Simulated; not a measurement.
# SbPt$_{7}$ (Fm-3m): electronic heat capacity and spin susceptibility from the density of states

Theory: DFT PBE, scalar-relativistic, plane waves, PAW.

Plane waves to 420 eV, a k mesh through Γ of 8×8×8 on the computed 8-atom cell and Gaussian smearing (0.10 eV); no spin polarisation.

Relaxed cell: Fm-3m, a = 8.050 Å, b = 8.050 Å, c = 8.050 Å, α = 90.00°, β = 90.00°, γ = 90.00°, 8 atoms in the primitive cell. Whether it is the stable form of this composition wasn't checked.

The density of states at the Fermi level is 12.113 states/eV in the cell of 8 atoms (1 formula unit; both spins, tetrahedra on a 12×12×12 mesh).

Question: What Sommerfeld coefficient and Pauli susceptibility does this give?

Answer: Per formula unit N(E_F) = 12.113 states/eV. γ = (π²/3) k_B² N(E_F) N_A = 2.357 mJ/(mol K²) per state/eV, so γ = 28.6 mJ/(mol K²), a mole of formula units. χ_P = μ_B² N(E_F) N_A = 3.23×10⁻⁵ emu/mol per state/eV gives 39.2×10⁻⁵ emu/mol. This is the bare band result: a measured γ of the same phase is as a rule larger by a factor 1 + λ from phonons and spin fluctuations, the spin part of χ is larger by the Stoner factor, and a measured χ also holds orbital and core terms. N(E_F) at one energy is sensitive to the mesh where the density of states has sharp peaks.

Spin-orbit coupling is left out, which matters for the bands of heavy elements.

Cost: 1 run of about 2.8 core-minutes, on Intel Xeon Platinum 8259CL (Skylake/Cascade Lake) (shared hosts).